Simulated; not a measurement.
# WO3 (P4/nmm): relaxation of cell and atoms with revPBE+D4

Aim: the relaxation of cell and atoms of WO3 with revPBE+D4.

Program: an electronic-structure code. These are calculated values, not measurements. Logs are shortened: lines on timing, memory, paths and dates and some standing lists are left out, and cuts for length are marked.

### 1 Starting point

It takes space group P4/nmm (No. 129, tetragonal). The conventional cell has a = 5.303 Å, b = 5.303 Å, c = 3.935 Å, α = 90.00°, β = 90.00°, γ = 90.00°. W (site symmetry 4mm) has 5 O at 1.73 to 1.89 Å as nearest neighbours. O (site symmetry 4mm) is surrounded by 1 W at 1.73 Å. O (site symmetry 2/m) has 2 W at 1.89 Å as nearest neighbours.

### 2 Relaxation of cell and atoms, revPBE+D4

Contents of input.yaml:

```yaml
crystal:
  lattice:
    - [5.3031, 0.0, 0.0]
    - [0.0, 5.3031, 0.0]
    - [0.0, 0.0, 3.9348]
  atoms:
    - { symbol: W, position: [0.0, 0.5, 0.0664] }
    - { symbol: W, position: [0.5, 0.0, 0.9336] }
    - { symbol: O, position: [0.0, 0.5, 0.506] }
    - { symbol: O, position: [0.5, 0.0, 0.494] }
    - { symbol: O, position: [0.25, 0.25, 0.0] }
    - { symbol: O, position: [0.75, 0.25, 0.0] }
    - { symbol: O, position: [0.75, 0.75, 0.0] }
    - { symbol: O, position: [0.25, 0.75, 0.0] }
hamiltonian:
  xc: revpbe
  pseudopotentials: { kind: paw }
  dispersion: d4
kpoints:
  mp_grid: { grid: [5, 5, 7] }
scf:
  occupations: { method: fermi_dirac, width: 0.05 }
output:
  forces: true
  stress: true
  eigenvalues: true
relax:
  f_tol: 0.01
  max_steps: 40
  cell: { stress_tol: 0.05 }
```

Potentials or basis: built-in PAW.

Run with:

```bash
dft run input.yaml --threads 4 --pin off --max-ram 11264MiB --backend cpu --events-out ev --progress --plain --runs-dir out
```

The program printed:

```text
Warning: RAYON_NUM_THREADS=4 ignored (pool sized by the plan → 4); use --threads N
Engine: dft, x86_64-unknown-linux-gnu
Pseudopotentials: kind: paw
Pseudopotential: W, paw, valence charge 14, recommended cutoff 420 eV (normal), W.paw
Pseudopotential: O, paw, valence charge 6, recommended cutoff 420 eV (normal), O.paw
Functional definition: revPBE
  parameter kappa = 1.245
  parameter beta = 0.06672455060314922
  exchange = pbe_x(kappa = kappa, mu = beta*pi^2/3)
  correlation = pbe_c(beta = beta)
Crystal: 8 atoms, lattice volume = 110.658 Å³
Basis set: ecut = 420 eV, 2141 PW (Γ), exchange–correlation on 72×72×54 points (8 copies of the dense FFT grid, shifted against one another)
Bands: 40, of which v1, the nominal top of the filled ones, is band 32 counted from 1 (31 counted from 0)
Symmetry: 16 space group operations
Space group: P4/nmm (ITA 129), of the structure as read, at distance tolerance 4.8e-5 Å
k-points: 24 of 175
Non-local potential: W, projectors of the file, l = 0: 3, l = 1: 2, l = 2: 2, l = 3: 1
Non-local potential: O, projectors of the file, l = 0: 2, l = 1: 2, l = 2: 1
PAW form: soft (Blöchl's): semilocal exchange-correlation on the pseudo side does not see the compensation charge
PAW frozen core: W, regenerated for the run's functional, and the local potential with it (the file was generated under x = pbe(κ = 0.804, μ = 0.2195149727645171), c = pbe(β = 0.06672455060314922))
PAW frozen core: O, regenerated for the run's functional, and the local potential with it (the file was generated under x = pbe(κ = 0.804, μ = 0.2195149727645171), c = pbe(β = 0.06672455060314922))
PAW one-centre angular grid: W, 590 points (default); XC on 64 Gauss nodes
PAW one-centre angular grid: O, 110 points (default); XC on 64 Gauss nodes
Initial density: superposition of atomic densities (neutral atoms: chi_scale 0, normalization atom), corrected by the library's trained network
Initial wavefunctions: pseudopotential atomic-orbital guess
Functional: x = revpbe(κ = 1.245, μ = 0.2195149727645171), c = pbe(β = 0.06672455060314922)
SCF iter   1: F=—  HF=-24205.443761 eV  |F-HF|=—  |Δ(HF+E_count)|=         —  Δρ=3.95e-3  dr2=1.22e-2  ethr=1.77e-3  ⟨swp⟩=6.2  Hψ=3887  notcnv=0  defer=3
preconditioner: auto → Resta (q_TF=auto, 2.490 Å⁻¹)  ε∞=5.4  [insulator: Δε(μ)=0.697 eV  Ē_g=11.603 eV  σ=0.050 eV  W_gap=1.00  n_scr=30 (ndim 8)  ℏωp=24.5 eV  f_vac=0.199  D(μ)=0.00/eV (n_scr^D=0)  ε∞_Penn≈5.4]
SCF iter   2: F=—  HF=-24205.444084 eV  |F-HF|=—  |Δ(HF+E_count)|=   3.23e-4  Δρ=2.27e-3  dr2=3.68e-3  ethr=1.91e-5  ⟨swp⟩=2.0  Hψ=1563  notcnv=0  defer=20
SCF iter   3: F=—  HF=-24205.444587 eV  |F-HF|=—  |Δ(HF+E_count)|=   5.03e-4  Δρ=1.09e-3  dr2=1.43e-3  ethr=5.75e-6  ⟨swp⟩=2.2  Hψ=1163  notcnv=0  defer=20
SCF iter   4: F=—  HF=-24205.444724 eV  |F-HF|=—  |Δ(HF+E_count)|=   1.37e-4  Δρ=2.20e-4  dr2=8.83e-5  ethr=2.23e-6  ⟨swp⟩=2.2  Hψ=1484  notcnv=0  defer=20
SCF iter   5: F=—  HF=-24205.443780 eV  |F-HF|=—  |Δ(HF+E_count)|=   9.44e-4  Δρ=1.01e-4  dr2=1.08e-5  ethr=1.38e-7  ⟨swp⟩=2.0  Hψ=1492  notcnv=0  defer=20
SCF iter   6: F=—  HF=-24205.443784 eV  |F-HF|=—  |Δ(HF+E_count)|=   3.47e-6  Δρ=7.11e-5  dr2=5.15e-6  ethr=1.68e-8  ⟨swp⟩=2.0  Hψ=1492  notcnv=0  defer=20
SCF iter   7: F=—  HF=-24205.443783 eV  |F-HF|=—  |Δ(HF+E_count)|=   8.03e-7  Δρ=2.67e-5  dr2=5.86e-7  ethr=8.05e-9  ⟨swp⟩=2.0  Hψ=1468  notcnv=0  defer=20
SCF iter   8: F=-24205.443783 eV  HF=-24205.443783 eV  |F-HF|=8.74e-9  |Δ(HF+E_count)|=   1.22e-7  Δρ=4.92e-6  dr2=2.28e-8  ethr=1.56e-10  ⟨swp⟩=8.5  Hψ=3923  notcnv=0
SCF 1 converged in 8 iterations: F = -24205.443783 eV  dr2 = 2.28e-8
[... 70 lines left out ...]
SCF 7 converged in 6 iterations: F = -24205.491776 eV  dr2 = 1.46e-8
relax step   7: F+E_penalty+E_count = -24205.49177617 eV  Δ(F+E_penalty+E_count) = +4.278e-4 eV  max|allowed force component| = 1.490e-3 eV/Å  Δτ_max = 0.0016 Å  P = +0.006 GPa  Ω = 112.951 Å³  energy of the carried Pulay correction = -5.451e-4 eV  (6 SCF iters, dr2 threshold 1.01e-7 eV, accepted)
iter 1 solved again at ethr=4.29e-8 eV; its pass at ethr=3.10e-3 eV (dr2=2.74e-5 eV) is discarded
SCF iter   1: F=—  HF=-24205.493233 eV  |F-HF|=—  |Δ(HF+E_count)|=         —  Δρ=5.25e-5  dr2=2.11e-7  ethr=4.29e-8  ⟨swp⟩=4.1  Hψ=6946  notcnv=0
preconditioner: auto → Resta (q_TF=auto, 2.482 Å⁻¹)  ε∞=5.5  [insulator: Δε(μ)=0.652 eV  Ē_g=11.388 eV  σ=0.050 eV  W_gap=1.00  n_scr=30 (ndim 8)  ℏωp=24.2 eV  f_vac=0.208  D(μ)=0.00/eV (n_scr^D=0)  ε∞_Penn≈5.5]
SCF iter   2: F=—  HF=-24205.492500 eV  |F-HF|=—  |Δ(HF+E_count)|=   7.33e-4  Δρ=2.82e-5  dr2=1.64e-7  ethr=3.29e-10  ⟨swp⟩=3.0  Hψ=2339  notcnv=0
SCF iter   3: F=—  HF=-24205.492524 eV  |F-HF|=—  |Δ(HF+E_count)|=   2.42e-5  Δρ=1.79e-5  dr2=2.02e-8  ethr=2.56e-10  ⟨swp⟩=2.0  Hψ=1347  notcnv=0
SCF iter   4: F=—  HF=-24205.492544 eV  |F-HF|=—  |Δ(HF+E_count)|=   2.03e-5  Δρ=1.99e-6  dr2=2.52e-9  ethr=3.15e-11  ⟨swp⟩=3.0  Hψ=1622  notcnv=0
SCF iter   5: F=—  HF=-24205.492544 eV  |F-HF|=—  |Δ(HF+E_count)|=   1.37e-7  Δρ=9.13e-7  dr2=6.64e-10  ethr=3.93e-12  ⟨swp⟩=2.0  Hψ=1306  notcnv=0
SCF iter   6: F=—  HF=-24205.492544 eV  |F-HF|=—  |Δ(HF+E_count)|=   1.00e-8  Δρ=5.58e-7  dr2=3.16e-10  ethr=1.04e-12  ⟨swp⟩=2.0  Hψ=1386  notcnv=0
SCF iter   7: F=-24205.492544 eV  HF=-24205.492544 eV  |F-HF|=1.78e-10  |Δ(HF+E_count)|=   1.29e-9  Δρ=9.76e-8  dr2=5.79e-12  ethr=1.00e-12  ⟨swp⟩=4.2  Hψ=3798  notcnv=0
SCF 8 converged in 7 iterations: F = -24205.492544 eV  dr2 = 5.79e-12
relax step   8: F+E_penalty+E_count = -24205.49254418 eV  Δ(F+E_penalty+E_count) = -7.680e-4 eV  max|allowed force component| = 1.532e-3 eV/Å  Δτ_max = 0.0000 Å  P = +0.010 GPa  Ω = 112.951 Å³  stress off target by 2.08e-2 GPa  SCF on the basis re-selected at this cell (its energy is not comparable with the rows above)  (7 SCF iters)
basis re-selected at this cell: Δ(F+E_penalty+E_count) = -7.680e-4 eV, ΔP = +0.004 GPa vs the last step (what re-selecting the basis moved, of the pressure what is left beyond the Pulay correction that the steps carried, after the strain that the cell walked since its last selection, with what the two solves' SCF thresholds leave and, on support functions, any second-order correction that the steps lacked; it is no measure of the basis error at this ecutwfc). This SCF's stress stands 2.08e-2 GPa from its target on what of the cell is left free (relax.cell.stress_tol is 5.00e-2 GPa) and its largest allowed force component is 1.53e-3 eV/Å (relax.f_tol is 1.00e-2 eV/Å): within both
SCF converged after 7 iterations
Free energy (F): -24205.492544 eV
Harris-Foulkes:  -24205.492544 eV  (|F-HF|=1.78e-10)
Internal energy: -24205.492454 eV  (E = F + TS)
E sigma→0 (E₀):  -24205.492499 eV
Entropy (-TS):   -0.000090 eV (-0.011 meV/atom)
Fermi energy:    6.358068 eV
--- Per-component energies (eV) ---
  E_band       = -709.175025
  E_kinetic    = 1942.267892
  E_local      = -5497.317966  (includes V_loc(G=0)·N_el)
  E_nonlocal   = 278.291913
  E_hartree    = 2029.904229
  E_xc         = -973.135546
  E_vxc        = -1034.762962  (∫ρ·V_xc dr)
  E_paw        = -18094.922271  (= ΣΔE_a)
  E_vpaw       = -457.476921  (= ΣTr[D̂ρ^β])
  E_aug_tail   = 0.014527  (compensation charges beyond the density's cutoff)
  E_ewald      = -3887.621391
  E_disp       = -2.855994  (pairwise vdW)
  E_core_change = -0.117848  (= ΣΔE_core)
  E_smearing   = -0.000090  (= −TS)
  E_closure    = -0.000000  (closes the sum)
  Σ components = -24205.492544   (vs F -24205.492544, Δ=0.00e0)
--- Forces (eV/Å), atoms counted from 1 ---
  atom   1  W      0.00000000     0.00000000     0.00088212
  atom   2  W      0.00000000     0.00000000    -0.00088212
  atom   3  O      0.00000000     0.00000000    -0.00153203
  atom   4  O      0.00000000     0.00000000     0.00153203
  atom   5  O      0.00000000     0.00000000     0.00000000
  atom   6  O      0.00000000     0.00000000     0.00000000
  atom   7  O      0.00000000     0.00000000     0.00000000
  atom   8  O      0.00000000     0.00000000     0.00000000
  max |Σ_I F_I| component: 6.07e-29 eV/Å
--- Stress (GPa, compression-positive) ---
        0.004330       0.000000       0.000000
        0.000000       0.004330       0.000000
        0.000000       0.000000       0.020810
  P = ⅓ Tr σ = 0.0098 GPa (0.098 kbar)
--- Band table (eV; the first three rows and the last of 24) ---
  k-point 0: bands = ["-68.7466", "-68.7462", "-33.0878", "-33.0841", "-33.0311", "-33.0311", "-32.9614", "-32.9614", "-12.4828", "-11.7061", "-11.6977", "-11.5285", "-10.5566", "-10.5566", "-1.0672", "-0.7673", "0.5078", "1.9574", "1.9574", "2.7810", "3.1542", "3.1542", "3.2939", "3.2939", "3.4299", "4.4222", "4.4222", "4.4558", "4.8197", "4.9036", "4.9036", "6.0225", "6.6800", "7.7027", "7.7027", "10.7618", "11.0018", "11.0018", "11.3856", "11.4272"]
  k-point 1: bands = ["-68.7466", "-68.7462", "-33.0954", "-33.0916", "-33.0307", "-33.0307", "-32.9610", "-32.9610", "-12.4239", "-11.6952", "-11.5464", "-11.4259", "-10.5538", "-10.5538", "-1.0671", "-0.7669", "0.5211", "1.5680", "1.5680", "2.0689", "2.6325", "3.0845", "3.0845", "3.3719", "3.3719", "4.2253", "4.6240", "4.6240", "4.7826", "4.9037", "4.9037", "6.0236", "6.6821", "8.1422", "8.1422", "11.0732", "11.0732", "11.3841", "11.4271", "11.6294"]
  k-point 2: bands = ["-68.7466", "-68.7461", "-33.1124", "-33.1082", "-33.0298", "-33.0298", "-32.9603", "-32.9603", "-12.3214", "-11.6896", "-11.1662", "-11.1280", "-10.5476", "-10.5476", "-1.0669", "-0.7675", "0.5510", "0.6832", "0.9998", "0.9998", "1.0537", "2.8617", "2.8617", "3.2945", "3.2945", "3.9775", "4.6996", "4.8824", "4.8824", "5.2199", "5.2199", "6.0259", "6.6864", "9.0361", "9.0361", "11.2911", "11.2911", "11.3800", "11.4265", "12.8548"]
  k-point 23: bands = ["-68.7463", "-68.7463", "-33.1240", "-33.1236", "-33.0328", "-33.0261", "-32.9629", "-32.9563", "-11.9626", "-11.8398", "-10.8303", "-10.8217", "-10.7276", "-10.5770", "-0.9386", "-0.6079", "-0.1968", "-0.1671", "0.6213", "0.7325", "2.1389", "2.3762", "2.6042", "2.6873", "3.1271", "3.6587", "4.1056", "4.2583", "4.4510", "4.5566", "5.5465", "5.6005", "9.7352", "9.7848", "9.8606", "10.1338", "11.2931", "11.5367", "12.6522", "13.2919"]
--- Relaxed structure (6 steps of the walk, 6 accepted, 2 SCFs on fresh bases) ---
  F+E_penalty+E_count = -24205.49254418 eV   max|allowed force component| = 1.532e-3 eV/Å   (the final SCF, on the basis selected at the relaxed cell)
  cell:  # Å, volume = 112.9508 Å³
    - [5.3237029282142405, 4.263048465678475e-34, 0.0]
    - [4.263048465678475e-34, 5.3237029282142405, 0.0]
    - [0.0, 0.0, 3.9853072856969978]
  atoms:
    - { symbol: W, position: [1.4115419332157277e-35, 0.5, 0.06987700585275085] }
    - { symbol: W, position: [0.5, 1.8796915191063678e-36, 0.9301229941472492] }
    - { symbol: O, position: [3.426003787654255e-35, 0.5, 0.5092043271266271] }
    - { symbol: O, position: [0.5, 4.4332347148735224e-36, 0.4907956728733728] }
    - { symbol: O, position: [0.25, 0.25, -3.4442734461901e-21] }
    - { symbol: O, position: [0.75, 0.25, -3.4442734461901e-21] }
    - { symbol: O, position: [0.75, 0.75, -3.4442734461901e-21] }
    - { symbol: O, position: [0.25, 0.75, -3.4442734461901e-21] }
```

Run time: 19 s. Hardware: 4 threads of Intel Xeon Platinum 8488C (Sapphire Rapids), shared host; peak memory 0.54 GiB.

What came out:

```
Free energy                            : -24205.4925 eV
Relaxed volume                         : 14.12 Å³/atom
Relaxed cell                           : a = 5.324 Å, b = 5.324 Å, c = 3.985 Å, α = 90.00°, β = 90.00°, γ = 90.00°
Space group after relaxing (to 0.05 Å) : P4/nmm (No. 129)
Energy gained by relaxing              : 6.1 meV/atom
Ionic steps                            : 8
Pressure after relaxing                : 0.0 GPa
Band gap on the k mesh                 : 0.65 eV, indirect (least direct gap 0.66 eV)
```

Step by step:
| step | energy change (eV) | largest force (eV/Å) | volume (Å³) |
| --- | --- | --- | --- |
| 1 | 0.0000 | 1.0107 | 110.66 |
| 2 | -0.0383 | 0.0492 | 112.94 |
| 3 | -0.0392 | 0.0031 | 112.81 |
| 4 | -0.0393 | 0.0104 | 112.79 |
| 5 | -0.0393 | 0.0061 | 112.80 |
| 6 | -0.0484 | 0.0063 | 112.80 |
| 7 | -0.0480 | 0.0015 | 112.95 |
| 8 | -0.0488 | 0.0015 | 112.95 |

Final structure:
```
CELL_PARAMETERS angstrom
5.32370 0.00000 0.00000
0.00000 5.32370 0.00000
0.00000 0.00000 3.98531
ATOMIC_POSITIONS crystal
W 0.00000 0.50000 0.06988
W 0.50000 0.00000 0.93012
O 0.00000 0.50000 0.50920
O 0.50000 0.00000 0.49080
O 0.25000 0.25000 0.00000
O 0.75000 0.25000 0.00000
O 0.75000 0.75000 0.00000
O 0.25000 0.75000 0.00000
```

Caveat: odd divisions of the mesh miss points on the zone boundary, where band edges often lie, so the gap on the mesh can be too wide; the plane-wave basis is chosen anew once the cell has moved, so the energies of steps on either side of that aren't comparable; the pressure holds a Pulay correction of +0.6 GPa for the finite cutoff; spin-orbit coupling is left out, which moves the levels of the heavy elements; the PAW data sets come from PBE, with cores solved anew for the run's functional, which leaves a small shift of forces and pressure.
